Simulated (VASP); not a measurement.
Input of a VASP 6.6.1 run:

INCAR

```
SYSTEM = AgI
PREC = Accurate ; ENCUT = 520
EDIFF = 1E-7 ; ISMEAR = -1
SIGMA = 0.05 ; LREAL = .False.
LASPH = .True. ; NELM = 60
ALGO = Normal ; ISIF = 2
LWAVE = .False. ; LCHARG = .False.
GGA = PE ; NBANDS = 16
```

KPOINTS

```
Automatic mesh
0
Gamma
  8 8 8
  0 0 0
```

Contents of POSCAR:

```
AgI
1.0
    0.0000000000      3.0845000000      3.0845000000
    3.0845000000      0.0000000000      3.0845000000
    3.0845000000      3.0845000000      0.0000000000
I Ag
1 1
Direct
    0.5000000000      0.5000000000      0.5000000000
    0.0000000000      0.0000000000      0.0000000000
```

Potentials or basis: VASP PAW PBE potentials, release 64 (I, Ag).

Launch:

```sh
$ cat potpaw_PBE.64/I/POTCAR potpaw_PBE.64/Ag/POTCAR > POTCAR
$ mpirun -np 1 vasp_std > vasp.out
```

Problem. Predict the band gap on the k mesh.

Solution. 0.74 eV, indirect (least direct gap 2.26 eV).

Problem. What does it give for the pressure?

Solution. -0.2 GPa.

Caveat: spin-orbit coupling is left out, which moves the levels of the heavy elements. A hybrid or GW would open this gap; PBE tends to underestimate it.

Time and hardware: the PBE single point behind this (2 atoms in its input) took 21 s of wall time on one MPI rank of Intel Xeon Platinum 8375C (Ice Lake). The host was shared with other jobs.
